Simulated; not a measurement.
A plane-wave DFT run (scalar-relativistic PAW potentials unless the input names others): input and command.

```yaml
crystal:
  lattice:
    - [-5.7117999145, 5.7117999145, 5.7117999145]
    - [5.7117999145, -5.7117999145, 5.7117999145]
    - [5.7117999145, 5.7117999145, -5.7117999145]
  atoms:
    - { symbol: Co, position: [0.5, 0.5, 0.0], spin: 3.0 }
    - { symbol: Ca, position: [0.5, 0.7478677241, 0.7521322759] }
    - { symbol: Ca, position: [0.5, 0.0, 0.5] }
    - { symbol: Ca, position: [0.7478677241, 0.2521322759, 0.0] }
    - { symbol: Ca, position: [0.5, 0.2521322759, 0.2478677241] }
    - { symbol: Ca, position: [0.7478677241, 0.5, 0.7521322759] }
    - { symbol: Ca, position: [0.7478677241, 0.7478677241, 0.4957354482] }
    - { symbol: Ca, position: [0.0, 0.0, 0.0] }
    - { symbol: Ca, position: [0.7478677241, -0.0042645518, 0.2478677241] }
    - { symbol: Ca, position: [0.0042645518, 0.2521322759, 0.7521322759] }
    - { symbol: Ca, position: [0.0, 0.5, 0.5] }
    - { symbol: Ca, position: [0.2521322759, 0.7478677241, 0.0] }
    - { symbol: Ca, position: [-0.0042645518, 0.7478677241, 0.2478677241] }
    - { symbol: Ca, position: [0.2521322759, 0.0042645518, 0.7521322759] }
    - { symbol: Ca, position: [0.2521322759, 0.2521322759, 0.5042645518] }
    - { symbol: Ca, position: [0.2521322759, 0.5, 0.2478677241] }
    - { symbol: S, position: [0.5, 0.736659039, 0.236659039] }
    - { symbol: S, position: [0.5, 0.0, 0.0] }
    - { symbol: S, position: [0.5, 0.263340961, 0.763340961] }
    - { symbol: S, position: [0.736659039, 0.5, 0.236659039] }
    - { symbol: S, position: [0.5, 0.5, 0.5] }
    - { symbol: S, position: [0.736659039, 0.736659039, 0.0] }
    - { symbol: S, position: [0.75, 0.0, 0.75] }
    - { symbol: S, position: [0.0, 0.25, 0.25] }
    - { symbol: S, position: [0.75, 0.25, 0.5] }
    - { symbol: S, position: [0.0, 0.5, 0.0] }
    - { symbol: S, position: [0.0, 0.75, 0.75] }
    - { symbol: S, position: [0.25, 0.0, 0.25] }
    - { symbol: S, position: [0.0, 0.0, 0.5] }
    - { symbol: S, position: [0.263340961, 0.263340961, 0.0] }
    - { symbol: S, position: [0.263340961, 0.5, 0.763340961] }
    - { symbol: S, position: [0.25, 0.75, 0.5] }
  host:
    lattice:
      - [0.0, 2.8558999573, 2.8558999573]
      - [2.8558999573, 0.0, 2.8558999573]
      - [2.8558999573, 2.8558999573, 0.0]
    atoms:
      - { symbol: Ca, position: [0.0, 0.0, 0.0] }
      - { symbol: S, position: [0.5, 0.5, 0.5] }
basis:
  ecutwfc: 420
  xc_grid: 2
kpoints:
  mp_grid: { grid: [1, 1, 1], shift: [0.5, 0.5, 0.5] }
hamiltonian:
  xc: pbe
scf:
  occupations: { method: gaussian, width: 0.01 }
  max_iter: 50
output:
  forces: true
  eigenvalues: true
magnetization:
  spin_polarized: true
```

```bash
dft run input.yaml --threads 4 --pin off --max-ram 6144MiB --backend cpu --events-out ev --progress --plain --runs-dir out
```

Abridged log:
```
Basis set: ecut = 420 eV, 14627 PW (Γ), exchange–correlation on 144×144×144 points (8 copies of the dense FFT grid, shifted against one another)
Bands: 165, of which v1, the nominal top of the filled ones, is band 132 counted from 1 (131 counted from 0)
Symmetry: 48 space group operations
k-points: 1
SCF iter   1: F=—  HF=-46881.213774 eV  |F-HF|=—  |Δ(HF+E_count)|=         —  Δρ=2.73e-2 (↑1.95e-2 ↓2.73e-2) dr2=3.13e1  dr2_m=3.72e-1  M=3.000 μB ∫|m|=3.786 μB  β_m=0.30  ethr=3.10e-3  ⟨swp⟩=11.0  Hψ=1729  notcnv=0  defer=11
Mixer restart at iter 1: flushing history
spin=Collinear: Resta preconditioning applied to the charge; magnetization (m = ρ↑ − ρ↓) channel mixes plain (no charge-response kernel on spin).
SCF iter   2: F=—  HF=-46876.409665 eV  |F-HF|=—  |Δ(HF+E_count)|=    4.80e0  Δρ=1.46e-2 (↑1.32e-2 ↓1.46e-2) dr2=8.62e0  dr2_m=7.71e-2  M=3.000 μB ∫|m|=3.107 μB  β_m=0.40  ethr=3.10e-3  ⟨swp⟩=3.0  Hψ=484  notcnv=0  defer=52
SCF iter   3: F=—  HF=-46874.872299 eV  |F-HF|=—  |Δ(HF+E_count)|=    1.54e0  Δρ=8.15e-3 (↑8.15e-3 ↓6.99e-3) dr2=2.40e0  dr2_m=3.78e-2  M=3.000 μB ∫|m|=3.097 μB  β_m=0.44  ethr=3.10e-3  ⟨swp⟩=2.0  Hψ=658  notcnv=0  defer=52
SCF iter   4: F=—  HF=-46874.522632 eV  |F-HF|=—  |Δ(HF+E_count)|=   3.50e-1  Δρ=5.65e-3 (↑3.22e-3 ↓5.65e-3) dr2=4.60e-1  dr2_m=5.34e-2  M=3.000 μB ∫|m|=3.066 μB  β_m=0.62  ethr=9.12e-4  ⟨swp⟩=2.5  Hψ=450  notcnv=0  defer=52
SCF iter   5: F=—  HF=-46874.669850 eV  |F-HF|=—  |Δ(HF+E_count)|=   1.47e-1  Δρ=2.89e-3 (↑9.56e-4 ↓2.89e-3) dr2=1.21e-1  dr2_m=1.33e-2  M=3.000 μB ∫|m|=3.088 μB  β_m=0.68  ethr=1.75e-4  ⟨swp⟩=2.5  Hψ=578  notcnv=0  defer=52
SCF iter   6: F=—  HF=-46874.676206 eV  |F-HF|=—  |Δ(HF+E_count)|=   6.36e-3  Δρ=4.42e-4 (↑4.42e-4 ↓4.16e-4) dr2=5.68e-3  dr2_m=1.88e-4  M=3.000 μB ∫|m|=3.098 μB  β_m=0.84  ethr=4.60e-5  ⟨swp⟩=3.0  Hψ=459  notcnv=0  defer=52
SCF iter   7: F=—  HF=-46874.679116 eV  |F-HF|=—  |Δ(HF+E_count)|=   2.91e-3  Δρ=3.75e-4 (↑2.26e-4 ↓3.75e-4) dr2=1.89e-3  dr2_m=5.62e-5  M=3.000 μB ∫|m|=3.095 μB  β_m=0.92  ethr=2.16e-6  ⟨swp⟩=2.5  Hψ=660  notcnv=0  defer=52
SCF iter   8: F=—  HF=-46874.679399 eV  |F-HF|=—  |Δ(HF+E_count)|=   2.83e-4  Δρ=6.97e-5 (↑6.56e-5 ↓6.97e-5) dr2=8.59e-5  dr2_m=7.03e-7  M=3.000 μB ∫|m|=3.093 μB  β_m=0.96  ethr=7.20e-7  ⟨swp⟩=2.5  Hψ=609  notcnv=0  defer=52
   ...
SCF iter   2: F=—  HF=-46874.886886 eV  |F-HF|=—  |Δ(HF+E_count)|=   2.07e-1  Δρ=6.17e-4 (↑5.19e-4 ↓6.17e-4) dr2=3.36e-3  dr2_m=8.50e-4  M=3.000 μB ∫|m|=3.109 μB  ethr=7.04e-7  ⟨swp⟩=1.0  Hψ=1511  notcnv=0
SCF iter   3: F=—  HF=-46874.886653 eV  |F-HF|=—  |Δ(HF+E_count)|=   2.33e-4  Δρ=2.74e-4 (↑1.09e-4 ↓2.74e-4) dr2=6.40e-4  dr2_m=6.06e-5  M=3.000 μB ∫|m|=3.107 μB  ethr=3.80e-7  ⟨swp⟩=1.0  Hψ=952  notcnv=0
SCF iter   4: F=—  HF=-46874.886544 eV  |F-HF|=—  |Δ(HF+E_count)|=   1.09e-4  Δρ=2.84e-5 (↑2.07e-5 ↓2.84e-5) dr2=1.69e-5  dr2_m=5.19e-7  M=3.000 μB ∫|m|=3.106 μB  ethr=3.49e-7  ⟨swp⟩=1.0  Hψ=673  notcnv=0
SCF iter   5: F=—  HF=-46874.886542 eV  |F-HF|=—  |Δ(HF+E_count)|=   2.04e-6  Δρ=2.81e-6 (↑2.81e-6 ↓2.12e-6) dr2=3.35e-7  dr2_m=8.34e-9  M=3.000 μB ∫|m|=3.106 μB  ethr=7.66e-9  ⟨swp⟩=1.0  Hψ=760  notcnv=0
SCF iter   6: F=-46874.886542 eV  HF=-46874.886542 eV  |F-HF|=9.84e-9  |Δ(HF+E_count)|=   6.16e-8  Δρ=5.91e-7 (↑5.44e-7 ↓5.91e-7) dr2=1.01e-8  dr2_m=1.42e-10  M=3.000 μB ∫|m|=3.106 μB  ethr=3.80e-11  ⟨swp⟩=1.5  Hψ=849  notcnv=0
SCF iter   7: F=-46874.886542 eV  HF=-46874.886542 eV  |F-HF|=9.68e-9  |Δ(HF+E_count)|=  5.82e-11  Δρ=5.93e-7 (↑5.37e-7 ↓5.93e-7) dr2=9.98e-9  dr2_m=1.47e-10  M=3.000 μB ∫|m|=3.106 μB  ethr=3.85e-12  ⟨swp⟩=1.0  Hψ=1029  notcnv=0
SCF 2 converged in 7 iterations: F = -46874.886542 eV  dr2 = 9.98e-9
SCF iter   1: F=—  HF=-46874.886542 eV  |F-HF|=—  |Δ(HF+E_count)|=         —  Δρ=5.92e-7 (↑5.37e-7 ↓5.92e-7) dr2=9.96e-9  dr2_m=1.47e-10  M=3.000 μB ∫|m|=3.106 μB  β_m=0.30  ethr=3.81e-12  ⟨swp⟩=2.5  Hψ=1118  notcnv=0
spin=Collinear: Resta preconditioning applied to the charge; magnetization (m = ρ↑ − ρ↓) channel mixes plain (no charge-response kernel on spin).
SCF iter   2: F=-46874.886542 eV  HF=-46874.886542 eV  |F-HF|=3.34e-9  |Δ(HF+E_count)|=   1.67e-9  Δρ=4.80e-7 (↑2.22e-7 ↓4.80e-7) dr2=4.36e-9  dr2_m=3.34e-10  M=3.000 μB ∫|m|=3.106 μB  ethr=3.79e-12  ⟨swp⟩=11.0  Hψ=1446  notcnv=0
SCF 3 converged in 2 iterations: F = -46874.886542 eV  dr2 = 4.36e-9
SCF converged after 2 iterations
Magnetization: 3.0000 μB (133.0000 up, 130.0000 down)
Absolute magnetization: 3.1050 μB (∫|ρ↑−ρ↓|, with the PAW one-centre terms)
Spin contamination: 0.0106 ħ² per cell (⟨S²⟩ above its minimum at these occupations)
Per-site moments (μB) at R_I (Å): [(2.49991672, 1.11519298), (0.00030347, 1.16920456), (0.01341674, 1.17805873), (0.00030347, 1.16920456), (0.00030347, 1.16920456), (2.26715578e-5, 1.16920456), (2.26715578e-5, 1.16920456), (0.01341674, 1.17805873), (0.00030347, 1.16920456), (2.26715578e-5, 1.16920456), (0.01341674, 1.17805873), (0.00030347, 1.16920456), (2.26715578e-5, 1.16920456), (0.00030347, 1.16920456), (2.26715578e-5, 1.16920456), (2.26715578e-5, 1.16920456), (0.04508036, 1.11519298), (0.00393906, 1.17814442), (0.04508036, 1.11519298), (0.04508036, 1.11519298), (0.00073436, 1.17814442), ( ...
Free energy (F): -46874.886542 eV
Harris-Foulkes:  -46874.886542 eV  (|F-HF|=3.34e-9)
Internal energy: -46874.886542 eV  (E = F + TS)
E sigma→0 (E₀):  -46874.886542 eV
Fermi energy:    6.476996 eV
--- Forces (eV/Å), atoms counted from 1 ---
  atom   1  Co     0.00000000     0.00000000     0.00000000
  atom   2  Ca    -0.01697724     0.00517445    -0.00517445
  atom   3  Ca     0.00000000     0.00000000     0.00000000
  atom   4  Ca     0.00517445    -0.00517445     0.01697724
  atom   5  Ca     0.01697724    -0.00517445     0.00517445
  atom   6  Ca     0.01148510     0.00000000    -0.01148510
  atom   7  Ca    -0.01148510    -0.01148510     0.00000000
  atom   8  Ca     0.00000000     0.00000000     0.00000000
  atom   9  Ca    -0.00517445     0.01697724    -0.00517445
  atom  10  Ca     0.00000000     0.01148510     0.01148510
  atom  11  Ca     0.00000000     0.00000000     0.00000000
  atom  12  Ca    -0.00517445     0.00517445    -0.01697724
  atom  13  Ca     0.00000000    -0.01148510    -0.01148510
  atom  14  Ca     0.00517445    -0.01697724     0.00517445
  atom  15  Ca     0.01148510     0.01148510     0.00000000
  atom  16  Ca    -0.01148510     0.00000000     0.01148510
  atom  17  S     -0.00356288     0.00593322    -0.00593322
  atom  18  S      0.00000000     0.00000000     0.00000000
  atom  19  S      0.00356288    -0.00593322     0.00593322
  atom  20  S      0.00593322    -0.00356288     0.00593322
  atom  21  S      0.00000000     0.00000000     0.00000000
  atom  22  S     -0.00593322     0.00593322    -0.00356288
  atom  23  S     -0.00028805     0.00000000     0.00028805
  atom  24  S      0.00000000     0.00028805     0.00028805
  atom  25  S      0.00028805     0.00028805     0.00000000
  atom  26  S      0.00000000     0.00000000     0.00000000
  atom  27  S      0.00000000    -0.00028805    -0.00028805
  atom  28  S      0.00028805     0.00000000    -0.00028805
  atom  29  S      0.00000000     0.00000000     0.00000000
  atom  30  S      0.00593322    -0.00593322     0.00356288
  atom  31  S     -0.00593322     0.00356288    -0.00593322
  atom  32  S     -0.00028805    -0.00028805     0.00000000
```

Find the fault.

The fault is one k-point for a small cell (kpoints.mp_grid.grid: [2, 2, 2] → [1, 1, 1], the first being the value of the sound run). Setting it back cures it. The run converged all the same, with an energy at zero smearing 26.11 meV/atom above the reference's, largest force 0.018 eV/Å, gap on the mesh 0.70 eV, so convergence alone doesn't show that an input is right. A reference run on usual settings, whose relaxation ended at this geometry, converged, and the end of its own relaxation has largest force 0.024 eV/Å, no gap on the mesh.

Time: 57 s on 4 threads of Arm Neoverse V1 (shared host), peak memory 1.7 GiB.